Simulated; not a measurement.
# Ni3S4: further runs on the relaxed cell

The task here is to estimate one member of a computed series from the others.

Program: an electronic-structure code. Level of theory: DFT PBE, scalar-relativistic, plane waves, PAW. These are calculated values, not measurements.

**Starting point**

The structure is cubic, space group Fd-3m (No. 227). Conventional cell: a = 9.458 Å, b = 9.458 Å, c = 9.458 Å, α = 90.00°, β = 90.00°, γ = 90.00°. Ni (site symmetry -43m) has 4 S at 2.19 Å as nearest neighbours. Ni (site symmetry -3m) has 6 S at 2.29 Å as nearest neighbours. S (site symmetry 3m) has 4 Ni at 2.19 to 2.29 Å as nearest neighbours.

Coordinates:

```cif
data_structure
_symmetry_space_group_name_H-M 'P 1'
_symmetry_Int_Tables_number 1
_cell_length_a 6.6877
_cell_length_b 6.6877
_cell_length_c 6.6877
_cell_angle_alpha 60.000
_cell_angle_beta 60.000
_cell_angle_gamma 60.000
_cell_volume 211.50
loop_
_atom_site_label
_atom_site_type_symbol
_atom_site_fract_x
_atom_site_fract_y
_atom_site_fract_z
_atom_site_occupancy
Ni1 Ni 0.75000 0.75000 0.75000 1
Ni2 Ni 0.50000 0.50000 0.50000 1
Ni3 Ni 0.12500 0.12500 0.12500 1
Ni4 Ni 0.62500 0.12500 0.12500 1
Ni5 Ni 0.12500 0.12500 0.62500 1
Ni6 Ni 0.12500 0.62500 0.12500 1
S1 S 0.88360 0.88360 0.88360 1
S2 S 0.90079 0.36640 0.36640 1
S3 S 0.88360 0.88360 0.34921 1
S4 S 0.36640 0.90079 0.36640 1
S5 S 0.34921 0.88360 0.88360 1
S6 S 0.36640 0.36640 0.36640 1
S7 S 0.88360 0.34921 0.88360 1
S8 S 0.36640 0.36640 0.90079 1
```

This cell was relaxed beforehand with the same method: volume 15.11 Å³/atom, gap on the mesh none (metal).

Set-up of the first run:

Contents of input.yaml:

```yaml
crystal:
  lattice:
    - [0.0, 4.6811275072, 4.6811275072]
    - [4.6811275072, 0.0, 4.6811275072]
    - [4.6811275072, 4.6811275072, 0.0]
  atoms:
    - { symbol: Ni, position: [0.75, 0.75, 0.75] }
    - { symbol: Ni, position: [0.5, 0.5, 0.5] }
    - { symbol: Ni, position: [0.125, 0.125, 0.125] }
    - { symbol: Ni, position: [0.625, 0.125, 0.125] }
    - { symbol: Ni, position: [0.125, 0.125, 0.625] }
    - { symbol: Ni, position: [0.125, 0.625, 0.125] }
    - { symbol: S, position: [0.8835960058, 0.8835960058, 0.8835960058] }
    - { symbol: S, position: [0.9007880175, 0.3664039942, 0.3664039942] }
    - { symbol: S, position: [0.8835960058, 0.8835960058, 0.3492119825] }
    - { symbol: S, position: [0.3664039942, 0.9007880175, 0.3664039942] }
    - { symbol: S, position: [0.3492119825, 0.8835960058, 0.8835960058] }
    - { symbol: S, position: [0.3664039942, 0.3664039942, 0.3664039942] }
    - { symbol: S, position: [0.8835960058, 0.3492119825, 0.8835960058] }
    - { symbol: S, position: [0.3664039942, 0.3664039942, 0.9007880175] }
basis:
  ecutwfc: 420
kpoints:
  mp_grid: { grid: [8, 8, 8] }
hamiltonian:
  xc: pbe
scf:
  occupations: { method: gaussian, width: 0.1 }
output:
  forces: true
  stress: true
  eigenvalues: true
relax:
  adjacent_minimum: "off"
  f_tol: 0.01
  max_steps: 30
```

Command:

```sh
$ dft run input.yaml --threads 4 --pin off --max-ram 10240MiB --backend cpu --events-out ev --progress --plain --runs-dir out
```

Among the steps run: Point at V/V0 = 0.97; Point at V/V0 = 1.03; The cell scaled to 0.94 of its volume; Volume × 1.06; Volume × 0.91; Point at V/V0 = 1.10; The cell scaled to 0.88 of its volume.

One table of the session follows, with a row left open; its other results are not shown here.

It belongs to the step «Fit of the equation of state». 

| volume (Å³/atom) | energy above the lowest point (meV/atom) | pressure (GPa) |
| --- | --- | --- |
| 13.294 | 100.8 | 20.17 |
| 13.747 | 53.1 | 13.74 |
| 14.201 | 22.2 | 8.34 |
| 14.654 | 5.2 | 3.81 |
| 15.107 | 0.0 | -0.01 |
| 15.560 | ? | ? |
| 16.014 | 17.6 | -5.88 |
| 16.618 | 45.6 | -8.79 |

Estimate the missing values for volume (Å³/atom) = 15.560.

Worked estimate for «energy above the lowest point (meV/atom)». A straight line through the neighbours (15.107, 0.0) and (16.014, 17.6) gives 0.0 + (17.6 − 0.0) × (15.560 − 15.107) / (16.014 − 15.107) = 8.8; a parabola fitted to 4 rows on both sides gives 4.8.

As computed: energy above the lowest point (meV/atom): 4.7; pressure (GPa): -3.20. In «energy above the lowest point (meV/atom)» the line misses by +4.1 and the parabola by +0.1.

Limits of these values: Spin polarisation is off in the runs that give these values; a magnetic solution could lie lower. Warnings in the runs' records: stress scf threshold loose.

Wall time of the runs with 14 atoms in the input, where recorded: PBE relaxation (7 runs), 26 to 37 s each; PBE cell relaxation, 38 s. They ran on 4 threads (processor not recorded). The times give a sense of scale, and aren't a controlled comparison. The program was a development build.
